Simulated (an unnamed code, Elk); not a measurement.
**Deep levels in NbN**

```
CELL_PARAMETERS angstrom
2.96700 0.00000 0.00000
-1.48350 2.56950 0.00000
0.00000 0.00000 5.53800
ATOMIC_POSITIONS crystal
Nb 0.33333 0.66667 0.25000
Nb 0.66667 0.33333 0.75000
N 0.00000 0.00000 0.00000
N 0.00000 0.00000 0.50000
```

Atom numbers follow the list: Nb1, Nb2, N3, N4.

The conventional cell has a = 2.967 Å, b = 2.967 Å, c = 5.538 Å, α = 90.00°, β = 90.00°, γ = 120.00°. Around Nb (atom 1) lie 6 N at 2.20 Å. N (atom 3) has 6 Nb at 2.20 Å as nearest neighbours.

The cell comes from COD entry 1539168, which wasn't checked; take it as a given geometry.

Theory: DFT, PBE, all-electron APW+lo, Dirac cores, scalar-relativistic bands (Elk 11.2.3 with local patches).

Numerical set-up: a Γ-centred 11×11×5 k mesh, Fermi–Dirac smearing of 0.0272 eV, R·Kmax = 8 on the mean sphere radius, lmax = 10, no spin polarisation; the unnamed code's LAPW agrees with Elk's plain run of this crystal in finding no gap (where the two part, Elk's levels and gaps are left out).

Levels are Kohn–Sham eigenvalues in eV below the Fermi level. Cores are solved by the Dirac equation on point nuclei, without Breit or QED terms; the bands are scalar-relativistic. These are initial-state values: measured binding energies are usually larger (except deep s levels of the heaviest atoms), while splittings and shifts carry over better.

Nb1 (sphere radius 2.25 bohr, 38.30 e inside): 1s 18797.5, 2s 2626.9, 2p1/2 2410.4, 2p3/2 2314.7, 3s 436.30, 3p1/2 354.83, 3p3/2 339.32, 3d3/2 195.52, 3d5/2 192.63
N3 (sphere radius 1.56 bohr, 5.88 e inside): 1s 377.83

Question: What are the spin–orbit splittings of the core shells of Nb1?

Answer: 2p 95.7 eV, 3p 15.5 eV, 3d 2.9 eV.

Shifts from these values (positive: deeper below the Fermi level) under changes of the run:

```json
{"change": "volume scaled by 0.94", "Nb1 1s (eV)": "-0.23", "Nb1 3d5/2 (eV)": "-0.19", "N3 1s (eV)": "+0.02"}
{"change": "volume scaled by 0.98", "Nb1 1s (eV)": "-0.07", "Nb1 3d5/2 (eV)": "-0.06", "N3 1s (eV)": "+0.01"}
{"change": "volume scaled by 1.01", "Nb1 1s (eV)": "+0.04", "Nb1 3d5/2 (eV)": "+0.03", "N3 1s (eV)": "0.00"}
{"change": "volume scaled by 1.04", "Nb1 1s (eV)": "+0.14", "Nb1 3d5/2 (eV)": "+0.12", "N3 1s (eV)": "-0.01"}
{"change": "volume scaled by 0.96", "Nb1 1s (eV)": "-0.15", "Nb1 3d5/2 (eV)": "-0.13", "N3 1s (eV)": "+0.01"}
{"change": "volume scaled by 0.99", "Nb1 1s (eV)": "-0.04", "Nb1 3d5/2 (eV)": "-0.03", "N3 1s (eV)": "0.00"}
{"change": "volume scaled by 1.02", "Nb1 1s (eV)": "+0.07", "Nb1 3d5/2 (eV)": "+0.06", "N3 1s (eV)": "-0.01"}
{"change": "volume scaled by 1.06", "Nb1 1s (eV)": "?", "Nb1 3d5/2 (eV)": "?", "N3 1s (eV)": "-0.02"}
```

Question: Fill in "Nb1 3d5/2 (eV)" for the row "volume scaled by 1.06".

Answer: +0.17.

Question: Give the missing entry: row "volume scaled by 1.06", column "Nb1 1s (eV)".

Answer: +0.21.

Wall times with 4 atoms in the input: unnamed code, 1.7 min, on one thread. The hosts were shared with other jobs. The unnamed code was a development build.
